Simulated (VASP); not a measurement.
# Al2Ru (I4/mmm) in VASP: notebook, part 7 of 8

VASP 6.6.1. Earlier steps stand in the parts before.

## 87. Equation of state, PBE, 14.12 Å³/atom

File INCAR:

```
SYSTEM = Al2Ru
ADDGRID  = .FALSE.      
ALGO     = Normal         ! electronic algorithm
EDIFF    = 1E-6           ! SCF threshold, eV
ENCUT    = 450            ! plane-wave cutoff, eV
GGA      = PE             ! functional
ISIF     = 2              ! what is computed and relaxed
ISMEAR   = 1              ! smearing method
LASPH    = .TRUE.         ! aspherical terms in the spheres
LCHARG   = .FALSE.        ! write CHGCAR
LREAL    = .FALSE.        ! projectors in reciprocal space
LWAVE    = .FALSE.        ! write WAVECAR
NELM     = 100            ! most SCF steps
PREC     = Accurate       ! precision mode
SIGMA    = 0.1            ! smearing width, eV
```

File KPOINTS:

```
k-points
0
G
  9 9 9
  0 0 0
```

File POSCAR:

```
Al2Ru
1.0
   -1.5758723438      1.5758723438      4.2636083640
    1.5758723438     -1.5758723438      4.2636083640
    1.5758723438      1.5758723438     -4.2636083640
Ru Al
1 2
Direct
    0.0000000000      0.0000000000      0.0000000000
    0.3407978100      0.3407978100      0.0000000000
    0.6592021900      0.6592021900      0.0000000000
```

Potentials or basis: VASP PAW PBE potentials, release 64 (Ru_pv, Al).

Launch:

```
$ cat potpaw_PBE.64/Ru_pv/POTCAR potpaw_PBE.64/Al/POTCAR > POTCAR
$ mpirun -np 1 vasp_std > vasp.out
```

Run time: 33 s. Hardware: 1 thread of Intel Xeon 6975P-C (Granite Rapids), shared host; peak memory 0.21 GiB.

These settings aren't checked as converged: the numbers below hold their error.

What came out:

```
Free energy            : -18.7139 eV
Pressure               : -1.3 GPa
Largest force          : 0.044 eV/Å
Band gap on the k mesh : none (metal or under the smearing width)
```

## 88. Equation of state, PBE, 13.30 Å³/atom

INCAR, as its differences from that of step 87:

```diff
@@ -14,2 +14,2 @@
 PREC     = Accurate       ! precision mode
-SIGMA    = 0.1            ! smearing width, eV
+SIGMA    = 0.4            ! smearing width, eV
```

KPOINTS is that of step 87.

File POSCAR:

```
Al2Ru
1.0
   -1.5446587077      1.5446587077      4.1791581733
    1.5446587077     -1.5446587077      4.1791581733
    1.5446587077      1.5446587077     -4.1791581733
Ru Al
1 2
Direct
    0.0000000000      0.0000000000      0.0000000000
    0.3407978100      0.3407978100      0.0000000000
    0.6592021900      0.6592021900      0.0000000000
```

Launch:

```
$ cat potpaw_PBE.64/Ru_pv/POTCAR potpaw_PBE.64/Al/POTCAR > POTCAR
$ mpirun -np 1 vasp_std > vasp.out
```

Run time: 34 s. Hardware: 1 thread of Intel Xeon 6975P-C (Granite Rapids), shared host; peak memory 0.21 GiB.

The run converged, but some of its settings lie outside the range that counts as converged, so its numbers aren't taken as properties of the crystal.

Results:

```yaml
Free_energy: -18.6427 eV
Pressure: 10.0 GPa
Largest_force: 0.164 eV/Å
Band_gap_on_the_k_mesh: none (metal or under the smearing width)
```

## 89. Equation of state, PBE, 14.12 Å³/atom

INCAR is that of step 88.

KPOINTS is that of step 88.

File POSCAR:

```
Al2Ru
1.0
   -1.5758723438      1.5758723438      4.2636083640
    1.5758723438     -1.5758723438      4.2636083640
    1.5758723438      1.5758723438     -4.2636083640
Ru Al
1 2
Direct
    0.0000000000      0.0000000000      0.0000000000
    0.3407978100      0.3407978100      0.0000000000
    0.6592021900      0.6592021900      0.0000000000
```

Launch:

```
$ cat potpaw_PBE.64/Ru_pv/POTCAR potpaw_PBE.64/Al/POTCAR > POTCAR
$ mpirun -np 1 vasp_std > vasp.out
```

Run time: 32 s. Hardware: 1 thread of Intel Xeon 6975P-C (Granite Rapids), shared host; peak memory 0.21 GiB.

These settings aren't checked as converged: the numbers below hold their error.

What came out:

```
Free energy            : -18.7055 eV
Pressure               : -1.4 GPa
Largest force          : 0.037 eV/Å
Band gap on the k mesh : none (metal or under the smearing width)
```

## 90. Equation of state, PBE, 13.30 Å³/atom

INCAR, as its differences from that of step 89:

```diff
@@ -14,2 +14,2 @@
 PREC     = Accurate       ! precision mode
-SIGMA    = 0.4            ! smearing width, eV
+SIGMA    = 0.2            ! smearing width, eV
```

KPOINTS is that of step 89.

File POSCAR:

```
Al2Ru
1.0
   -1.5446587077      1.5446587077      4.1791581733
    1.5446587077     -1.5446587077      4.1791581733
    1.5446587077      1.5446587077     -4.1791581733
Ru Al
1 2
Direct
    0.0000000000      0.0000000000      0.0000000000
    0.3407978100      0.3407978100      0.0000000000
    0.6592021900      0.6592021900      0.0000000000
```

Potentials or basis: VASP PAW PBE potentials, release 64 (Ru_pv, Al).

Launch:

```
$ cat potpaw_PBE.64/Ru_pv/POTCAR potpaw_PBE.64/Al/POTCAR > POTCAR
$ mpirun -np 1 vasp_std > vasp.out
```

It took 28 s on 1 thread of Intel Xeon 6975P-C (Granite Rapids), shared host; peak memory 0.21 GiB.

These settings aren't checked as converged: the numbers below hold their error.

What came out:

- Free energy: -18.6495 eV
- Pressure: 10.0 GPa
- Largest force: 0.160 eV/Å
- Band gap on the k mesh: none (metal or under the smearing width)

## 91. Equation of state, PBE, 14.12 Å³/atom

INCAR is that of step 90.

KPOINTS is that of step 90.

File POSCAR:

```
Al2Ru
1.0
   -1.5758723438      1.5758723438      4.2636083640
    1.5758723438     -1.5758723438      4.2636083640
    1.5758723438      1.5758723438     -4.2636083640
Ru Al
1 2
Direct
    0.0000000000      0.0000000000      0.0000000000
    0.3407978100      0.3407978100      0.0000000000
    0.6592021900      0.6592021900      0.0000000000
```

Launch:

```
$ cat potpaw_PBE.64/Ru_pv/POTCAR potpaw_PBE.64/Al/POTCAR > POTCAR
$ mpirun -np 1 vasp_std > vasp.out
```

Wall time 32 s (1 thread of Intel Xeon 6975P-C (Granite Rapids), shared host); peak memory 0.22 GiB.

The run converged, but some of its settings lie outside the range that counts as converged, so its numbers aren't taken as properties of the crystal.

Results:

| Quantity | Value |
| --- | --- |
| Free energy | -18.7128 eV |
| Pressure | -1.3 GPa |
| Largest force | 0.039 eV/Å |
| Band gap on the k mesh | none (metal or under the smearing width) |

## 92. Equation of state, PBE, 13.30 Å³/atom

INCAR, as its differences from that of step 91:

```diff
@@ -14,2 +14,2 @@
 PREC     = Accurate       ! precision mode
-SIGMA    = 0.2            ! smearing width, eV
+SIGMA    = 0.05           ! smearing width, eV
```

KPOINTS is that of step 91.

File POSCAR:

```
Al2Ru
1.0
   -1.5446587077      1.5446587077      4.1791581733
    1.5446587077     -1.5446587077      4.1791581733
    1.5446587077      1.5446587077     -4.1791581733
Ru Al
1 2
Direct
    0.0000000000      0.0000000000      0.0000000000
    0.3407978100      0.3407978100      0.0000000000
    0.6592021900      0.6592021900      0.0000000000
```

Launch:

```
$ cat potpaw_PBE.64/Ru_pv/POTCAR potpaw_PBE.64/Al/POTCAR > POTCAR
$ mpirun -np 1 vasp_std > vasp.out
```

Wall time 29 s (1 thread of Intel Xeon 6975P-C (Granite Rapids), shared host); peak memory 0.21 GiB.

The run converged, but some of its settings lie outside the range that counts as converged, so its numbers aren't taken as properties of the crystal.

Results:

| Property | Result |
| --- | --- |
| Free energy | -18.6503 eV |
| Pressure | 10.1 GPa |
| Largest force | 0.151 eV/Å |
| Band gap on the k mesh | none (metal or under the smearing width) |

## 93. Equation of state, PBE, 14.12 Å³/atom

INCAR is that of step 92.

KPOINTS is that of step 92.

File POSCAR:

```
Al2Ru
1.0
   -1.5758723438      1.5758723438      4.2636083640
    1.5758723438     -1.5758723438      4.2636083640
    1.5758723438      1.5758723438     -4.2636083640
Ru Al
1 2
Direct
    0.0000000000      0.0000000000      0.0000000000
    0.3407978100      0.3407978100      0.0000000000
    0.6592021900      0.6592021900      0.0000000000
```

Potentials or basis: VASP PAW PBE potentials, release 64 (Ru_pv, Al).

Launch:

```
$ cat potpaw_PBE.64/Ru_pv/POTCAR potpaw_PBE.64/Al/POTCAR > POTCAR
$ mpirun -np 1 vasp_std > vasp.out
```

It took 32 s on 1 thread of Intel Xeon 6975P-C (Granite Rapids), shared host; peak memory 0.21 GiB.

The run converged, but some of its settings lie outside the range that counts as converged, so its numbers aren't taken as properties of the crystal.

Results:

```yaml
Free_energy: -18.7140 eV
Pressure: -1.3 GPa
Largest_force: 0.045 eV/Å
Band_gap_on_the_k_mesh: none (metal or under the smearing width)
```

## 94. Equation of state, PBE, 13.30 Å³/atom

INCAR, as its differences from that of step 93:

```diff
@@ -14,2 +14,2 @@
 PREC     = Accurate       ! precision mode
-SIGMA    = 0.05           ! smearing width, eV
+SIGMA    = 0.02           ! smearing width, eV
```

KPOINTS is that of step 93.

File POSCAR:

```
Al2Ru
1.0
   -1.5446587077      1.5446587077      4.1791581733
    1.5446587077     -1.5446587077      4.1791581733
    1.5446587077      1.5446587077     -4.1791581733
Ru Al
1 2
Direct
    0.0000000000      0.0000000000      0.0000000000
    0.3407978100      0.3407978100      0.0000000000
    0.6592021900      0.6592021900      0.0000000000
```

Launch:

```
$ cat potpaw_PBE.64/Ru_pv/POTCAR potpaw_PBE.64/Al/POTCAR > POTCAR
$ mpirun -np 1 vasp_std > vasp.out
```

It took 32 s on 1 thread of Intel Xeon 6975P-C (Granite Rapids), shared host; peak memory 0.22 GiB.

The run converged, but some of its settings lie outside the range that counts as converged, so its numbers aren't taken as properties of the crystal.

What came out:

- Free energy: -18.6502 eV
- Pressure: 10.1 GPa
- Largest force: 0.151 eV/Å
- Band gap on the k mesh: none (metal or under the smearing width)

## 95. Equation of state, PBE, 14.12 Å³/atom

INCAR is that of step 94.

KPOINTS is that of step 94.

File POSCAR:

```
Al2Ru
1.0
   -1.5758723438      1.5758723438      4.2636083640
    1.5758723438     -1.5758723438      4.2636083640
    1.5758723438      1.5758723438     -4.2636083640
Ru Al
1 2
Direct
    0.0000000000      0.0000000000      0.0000000000
    0.3407978100      0.3407978100      0.0000000000
    0.6592021900      0.6592021900      0.0000000000
```

Launch:

```
$ cat potpaw_PBE.64/Ru_pv/POTCAR potpaw_PBE.64/Al/POTCAR > POTCAR
$ mpirun -np 1 vasp_std > vasp.out
```

Wall time 30 s (1 thread of Intel Xeon 6975P-C (Granite Rapids), shared host); peak memory 0.21 GiB.

These settings aren't checked as converged: the numbers below hold their error.

What came out:

* Free energy: -18.7139 eV
* Pressure: -1.3 GPa
* Largest force: 0.045 eV/Å
* Band gap on the k mesh: none (metal or under the smearing width)

## 96. Equation of state, PBE, 13.30 Å³/atom

INCAR, as its differences from that of step 95:

```diff
@@ -7,3 +7,3 @@
 ISIF     = 2              ! what is computed and relaxed
-ISMEAR   = 1              ! smearing method
+ISMEAR   = -5             ! smearing method
 LASPH    = .TRUE.         ! aspherical terms in the spheres
@@ -14,2 +14,2 @@
 PREC     = Accurate       ! precision mode
-SIGMA    = 0.02           ! smearing width, eV
+SIGMA    = 0.1            ! smearing width, eV
```

KPOINTS is that of step 95.

File POSCAR:

```
Al2Ru
1.0
   -1.5446587077      1.5446587077      4.1791581733
    1.5446587077     -1.5446587077      4.1791581733
    1.5446587077      1.5446587077     -4.1791581733
Ru Al
1 2
Direct
    0.0000000000      0.0000000000      0.0000000000
    0.3407978100      0.3407978100      0.0000000000
    0.6592021900      0.6592021900      0.0000000000
```

Potentials or basis: VASP PAW PBE potentials, release 64 (Ru_pv, Al).

Launch:

```
$ cat potpaw_PBE.64/Ru_pv/POTCAR potpaw_PBE.64/Al/POTCAR > POTCAR
$ mpirun -np 1 vasp_std > vasp.out
```

Run time: 31 s. Hardware: 1 thread of Intel Xeon 6975P-C (Granite Rapids), shared host; peak memory 0.22 GiB.

These settings aren't checked as converged: the numbers below hold their error.

What came out:

```yaml
Free_energy: -18.6492 eV
Pressure: 10.0 GPa
Largest_force: 0.168 eV/Å
Band_gap_on_the_k_mesh: none (metal or under the smearing width)
```

Caveat: tetrahedron occupations give inexact forces and stress in metals.

## 97. Equation of state, PBE, 14.12 Å³/atom

INCAR is that of step 96.

KPOINTS is that of step 96.

File POSCAR:

```
Al2Ru
1.0
   -1.5758723438      1.5758723438      4.2636083640
    1.5758723438     -1.5758723438      4.2636083640
    1.5758723438      1.5758723438     -4.2636083640
Ru Al
1 2
Direct
    0.0000000000      0.0000000000      0.0000000000
    0.3407978100      0.3407978100      0.0000000000
    0.6592021900      0.6592021900      0.0000000000
```

Launch:

```
$ cat potpaw_PBE.64/Ru_pv/POTCAR potpaw_PBE.64/Al/POTCAR > POTCAR
$ mpirun -np 1 vasp_std > vasp.out
```

Wall time 33 s (1 thread of Intel Xeon 6975P-C (Granite Rapids), shared host); peak memory 0.22 GiB.

These settings aren't checked as converged: the numbers below hold their error.

Results:

* Free energy: -18.7129 eV
* Pressure: -1.3 GPa
* Largest force: 0.029 eV/Å
* Band gap on the k mesh: none (metal or under the smearing width)

Caveat: tetrahedron occupations give inexact forces and stress in metals.

## 98. Equation of state, PBE, 13.30 Å³/atom

INCAR, as its differences from that of step 97:

```diff
@@ -7,3 +7,3 @@
 ISIF     = 2              ! what is computed and relaxed
-ISMEAR   = -5             ! smearing method
+ISMEAR   = 0              ! smearing method
 LASPH    = .TRUE.         ! aspherical terms in the spheres
```

KPOINTS is that of step 97.

File POSCAR:

```
Al2Ru
1.0
   -1.5446587077      1.5446587077      4.1791581733
    1.5446587077     -1.5446587077      4.1791581733
    1.5446587077      1.5446587077     -4.1791581733
Ru Al
1 2
Direct
    0.0000000000      0.0000000000      0.0000000000
    0.3407978100      0.3407978100      0.0000000000
    0.6592021900      0.6592021900      0.0000000000
```

Launch:

```
$ cat potpaw_PBE.64/Ru_pv/POTCAR potpaw_PBE.64/Al/POTCAR > POTCAR
$ mpirun -np 1 vasp_std > vasp.out
```

Wall time 30 s (1 thread of Intel Xeon 6975P-C (Granite Rapids), shared host); peak memory 0.21 GiB.

The run converged, but some of its settings lie outside the range that counts as converged, so its numbers aren't taken as properties of the crystal.

What came out:

| Property | Result |
| --- | --- |
| Free energy | -18.6508 eV |
| Pressure | 10.1 GPa |
| Largest force | 0.152 eV/Å |
| Band gap on the k mesh | none (metal or under the smearing width) |

## 99. Equation of state, PBE, 14.12 Å³/atom

INCAR is that of step 98.

KPOINTS is that of step 98.

File POSCAR:

```
Al2Ru
1.0
   -1.5758723438      1.5758723438      4.2636083640
    1.5758723438     -1.5758723438      4.2636083640
    1.5758723438      1.5758723438     -4.2636083640
Ru Al
1 2
Direct
    0.0000000000      0.0000000000      0.0000000000
    0.3407978100      0.3407978100      0.0000000000
    0.6592021900      0.6592021900      0.0000000000
```

Potentials or basis: VASP PAW PBE potentials, release 64 (Ru_pv, Al).

Launch:

```
$ cat potpaw_PBE.64/Ru_pv/POTCAR potpaw_PBE.64/Al/POTCAR > POTCAR
$ mpirun -np 1 vasp_std > vasp.out
```

It took 32 s on 1 thread of Intel Xeon 6975P-C (Granite Rapids), shared host; peak memory 0.21 GiB.

These settings aren't checked as converged: the numbers below hold their error.

What came out:

* Free energy: -18.7146 eV
* Pressure: -1.3 GPa
* Largest force: 0.046 eV/Å
* Band gap on the k mesh: none (metal or under the smearing width)

## 100. Equation of state, PBE, 13.30 Å³/atom

INCAR, as its differences from that of step 99:

```diff
@@ -7,3 +7,3 @@
 ISIF     = 2              ! what is computed and relaxed
-ISMEAR   = 0              ! smearing method
+ISMEAR   = -1             ! smearing method
 LASPH    = .TRUE.         ! aspherical terms in the spheres
```

KPOINTS is that of step 99.

File POSCAR:

```
Al2Ru
1.0
   -1.5446587077      1.5446587077      4.1791581733
    1.5446587077     -1.5446587077      4.1791581733
    1.5446587077      1.5446587077     -4.1791581733
Ru Al
1 2
Direct
    0.0000000000      0.0000000000      0.0000000000
    0.3407978100      0.3407978100      0.0000000000
    0.6592021900      0.6592021900      0.0000000000
```

Launch:

```
$ cat potpaw_PBE.64/Ru_pv/POTCAR potpaw_PBE.64/Al/POTCAR > POTCAR
$ mpirun -np 1 vasp_std > vasp.out
```

Wall time 29 s (1 thread of Intel Xeon 6975P-C (Granite Rapids), shared host); peak memory 0.21 GiB.

The run converged, but some of its settings lie outside the range that counts as converged, so its numbers aren't taken as properties of the crystal.

Results:

```yaml
Free_energy: -18.6541 eV
Pressure: 10.1 GPa
Largest_force: 0.143 eV/Å
Band_gap_on_the_k_mesh: none (metal or under the smearing width)
```

## 101. Equation of state, PBE, 14.12 Å³/atom

INCAR is that of step 100.

KPOINTS is that of step 100.

File POSCAR:

```
Al2Ru
1.0
   -1.5758723438      1.5758723438      4.2636083640
    1.5758723438     -1.5758723438      4.2636083640
    1.5758723438      1.5758723438     -4.2636083640
Ru Al
1 2
Direct
    0.0000000000      0.0000000000      0.0000000000
    0.3407978100      0.3407978100      0.0000000000
    0.6592021900      0.6592021900      0.0000000000
```

Launch:

```
$ cat potpaw_PBE.64/Ru_pv/POTCAR potpaw_PBE.64/Al/POTCAR > POTCAR
$ mpirun -np 1 vasp_std > vasp.out
```

It took 32 s on 1 thread of Intel Xeon 6975P-C (Granite Rapids), shared host; peak memory 0.22 GiB.

The run converged, but some of its settings lie outside the range that counts as converged, so its numbers aren't taken as properties of the crystal.

What came out:

```yaml
Free_energy: -18.7185 eV
Pressure: -1.3 GPa
Largest_force: 0.057 eV/Å
Band_gap_on_the_k_mesh: none (metal or under the smearing width)
```

## 102. Equation of state, PBE, 13.30 Å³/atom

INCAR, as its differences from that of step 101:

```diff
@@ -4,6 +4,6 @@
 EDIFF    = 1E-6           ! SCF threshold, eV
-ENCUT    = 450            ! plane-wave cutoff, eV
+ENCUT    = 550            ! plane-wave cutoff, eV
 GGA      = PE             ! functional
 ISIF     = 2              ! what is computed and relaxed
-ISMEAR   = -1             ! smearing method
+ISMEAR   = 1              ! smearing method
 LASPH    = .TRUE.         ! aspherical terms in the spheres
```

KPOINTS is that of step 101.

File POSCAR:

```
Al2Ru
1.0
   -1.5446587077      1.5446587077      4.1791581733
    1.5446587077     -1.5446587077      4.1791581733
    1.5446587077      1.5446587077     -4.1791581733
Ru Al
1 2
Direct
    0.0000000000      0.0000000000      0.0000000000
    0.3407978100      0.3407978100      0.0000000000
    0.6592021900      0.6592021900      0.0000000000
```

Potentials or basis: VASP PAW PBE potentials, release 64 (Ru_pv, Al).

Launch:

```
$ cat potpaw_PBE.64/Ru_pv/POTCAR potpaw_PBE.64/Al/POTCAR > POTCAR
$ mpirun -np 1 vasp_std > vasp.out
```

Wall time 30 s (1 thread of Intel Xeon 6975P-C (Granite Rapids), shared host); peak memory 0.22 GiB.

The run converged, but some of its settings lie outside the range that counts as converged, so its numbers aren't taken as properties of the crystal.

What came out:

- Free energy: -18.6508 eV
- Pressure: 10.1 GPa
- Largest force: 0.151 eV/Å
- Band gap on the k mesh: none (metal or under the smearing width)

## 103. Equation of state, PBE, 14.12 Å³/atom

INCAR is that of step 102.

KPOINTS is that of step 102.

File POSCAR:

```
Al2Ru
1.0
   -1.5758723438      1.5758723438      4.2636083640
    1.5758723438     -1.5758723438      4.2636083640
    1.5758723438      1.5758723438     -4.2636083640
Ru Al
1 2
Direct
    0.0000000000      0.0000000000      0.0000000000
    0.3407978100      0.3407978100      0.0000000000
    0.6592021900      0.6592021900      0.0000000000
```

Launch:

```
$ cat potpaw_PBE.64/Ru_pv/POTCAR potpaw_PBE.64/Al/POTCAR > POTCAR
$ mpirun -np 1 vasp_std > vasp.out
```

Run time: 54 s. Hardware: 1 thread of Intel Xeon 6975P-C (Granite Rapids), shared host; peak memory 0.26 GiB.

These settings aren't checked as converged: the numbers below hold their error.

Results:

- Free energy: -18.7142 eV
- Pressure: -1.3 GPa
- Largest force: 0.045 eV/Å
- Band gap on the k mesh: none (metal or under the smearing width)

(Part 7 of 8 ends here.)
